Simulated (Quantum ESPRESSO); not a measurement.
Input of a Quantum ESPRESSO 7.5 run:

File pw.in:

```
&CONTROL
  calculation = 'scf'
  prefix = 'pwscf'
  outdir = './tmp'
  pseudo_dir = './pseudo'
  tprnfor = .true.
  tstress = .true.
  disk_io = 'low'
/
&SYSTEM
  ibrav = 0
  celldm(1) = 8
  nat = 4
  ntyp = 3
  ecutwfc = 45
  ecutrho = 360
  nbnd = 27
  occupations = 'smearing'
  smearing = 'fd'
  degauss = 0.00367493
/
&ELECTRONS
  conv_thr = 8d-10
  electron_maxstep = 120
  mixing_beta = 0.3
/
ATOMIC_SPECIES
Ti    47.8670 ti_pbesol_v1.4.uspp.F.UPF
Na    22.9898 na_pbesol_v1.5.uspp.F.UPF
O     15.9990 o_pbesol_v1.2.uspp.F.UPF
CELL_PARAMETERS alat
  0.3558806527754   0.2054677906754   1.2753396637647
 -0.3558806527754   0.2054677906754   1.2753396637647
  0.0000000000000  -0.4109355813508   1.2753396637647
ATOMIC_POSITIONS crystal
Ti     0.5000000000    0.5000000000    0.5000000000
Na     0.0000000000    0.0000000000    0.0000000000
O      0.2361963900    0.2361963900    0.2361963900
O      0.7638036100    0.7638036100    0.7638036100
K_POINTS automatic
8 8 8 0 0 0
HUBBARD {ortho-atomic}
U Ti-3d 4.0
```

Contents of nscf.in:

```
&CONTROL
  calculation = 'nscf'
  prefix = 'pwscf'
  outdir = './tmp'
  pseudo_dir = './pseudo'
  disk_io = 'low'
/
&SYSTEM
  ibrav = 0
  celldm(1) = 8
  nat = 4
  ntyp = 3
  ecutwfc = 45
  ecutrho = 360
  nbnd = 27
  occupations = 'tetrahedra_opt'
/
&ELECTRONS
  conv_thr = 1d-08
  electron_maxstep = 120
  mixing_beta = 0.3
  startingwfc = 'random'
/
ATOMIC_SPECIES
Ti    47.8670 ti_pbesol_v1.4.uspp.F.UPF
Na    22.9898 na_pbesol_v1.5.uspp.F.UPF
O     15.9990 o_pbesol_v1.2.uspp.F.UPF
CELL_PARAMETERS alat
  0.3558806527754   0.2054677906754   1.2753396637647
 -0.3558806527754   0.2054677906754   1.2753396637647
  0.0000000000000  -0.4109355813508   1.2753396637647
ATOMIC_POSITIONS crystal
Ti     0.5000000000    0.5000000000    0.5000000000
Na     0.0000000000    0.0000000000    0.0000000000
O      0.2361963900    0.2361963900    0.2361963900
O      0.7638036100    0.7638036100    0.7638036100
K_POINTS automatic
12 12 12 0 0 0
HUBBARD {ortho-atomic}
U Ti-3d 4.0
```

File projwfc.in:

```
&PROJWFC
  prefix = 'pwscf'
  outdir = './tmp'
  filpdos = 'p'
  Emin = -3
  Emax = 22
  DeltaE = 0.05
/
```

Potentials or basis: GBRV 1.5 PBEsol.

Run with:

```console
$ OMP_NUM_THREADS=1 mpirun -n 2 pw.x -nk 2 -in pw.in > pw.out
$ OMP_NUM_THREADS=1 mpirun -n 2 pw.x -nk 2 -in nscf.in > nscf.out
$ OMP_NUM_THREADS=1 mpirun -n 1 projwfc.x -in projwfc.in > projwfc.out
```

Predict the Loewdin charges.

Ti +1.41; Na +0.71; O -0.97 e.

What does it give for the pressure?

-0.5 GPa.

Predict the band gap on the k mesh.

none (metal or under the smearing width).

States per cell in windows of 0.5 eV (zero at the Fermi level; states under -8 eV left out):
```tsv
from (eV)	total	Ti#1 d wfc4	O#3 p wfc2	O#4 p wfc2	Na#2 s wfc3	Ti#1 s wfc3	O#3 s wfc1
-8.0	0.69	0.09	0.25	0.25	0.02	0.06	0.00
-7.5	1.43	0.18	0.54	0.54	0.06	0.07	0.01
-7.0	1.75	0.17	0.71	0.71	0.03	0.05	0.01
-6.5	1.50	0.22	0.60	0.60	0.02	0.02	0.00
-6.0	2.65	0.37	1.10	1.10	0.01	0.01	0.01
-5.5	1.63	0.07	0.75	0.75	0.01	0.01	0.00
-5.0	1.75	0.05	0.83	0.83	0.01	0.00	0.00
-4.5	0.49	0.01	0.23	0.23	0.00	0.00	0.00
-4.0	0.00	0.00	0.00	0.00	0.00	0.00	0.00
-3.5	0.00	0.00	0.00	0.00	0.00	0.00	0.00
-3.0	0.00	0.00	0.00	0.00	0.00	0.00	0.00
-2.5	0.00	0.00	0.00	0.00	0.00	0.00	0.00
-2.0	0.00	0.00	0.00	0.00	0.00	0.00	0.00
-1.5	0.00	0.00	0.00	0.00	0.00	0.00	0.00
-1.0	0.12	0.10	0.01	0.01	0.00	0.00	0.00
-0.5	0.82	0.70	0.04	0.04	0.00	0.01	0.00
0.0	1.28	1.14	0.05	0.05	0.00	0.00	0.00
0.5	1.28	1.12	0.06	0.06	0.01	0.00	0.00
1.0	2.31	2.13	0.08	0.08	0.01	0.00	0.00
1.5	0.07	0.02	0.00	0.00	0.02	0.00	0.01
2.0	0.58	0.31	0.02	0.02	0.13	0.01	0.03
2.5	1.30	0.93	0.09	0.09	0.08	0.01	0.03
3.0	2.32	1.75	0.21	0.21	0.04	0.01	0.03
3.5	0.14	0.03	0.01	0.01	0.05	0.01	0.01
4.0	0.20	0.03	0.02	0.02	0.08	0.02	0.01
4.5	0.34	0.04	0.03	0.03	0.14	0.03	0.01
5.0	0.48	0.04	0.03	0.03	0.18	0.04	0.01
5.5	0.50	0.03	0.02	0.02	0.16	0.06	0.01
6.0	0.43	0.02	0.02	0.02	0.08	0.07	0.00
6.5	0.45	0.01	0.02	0.02	0.04	0.10	0.00
7.0	0.88	0.02	0.02	0.02	0.17	0.11	0.00
7.5	0.77	0.01	0.02	0.02	0.09	0.12	0.00
```

Caveat: an odd number of electrons without spin polarisation forces a metal; a magnetic or distorted state may lie lower; U without spin polarisation on a metal has little footing.

The Quantum ESPRESSO run behind this (4 atoms in its input) took 2.7 min of wall time on 2 MPI ranks of Arm Neoverse V2. The host was shared with other jobs, which can slow a run.
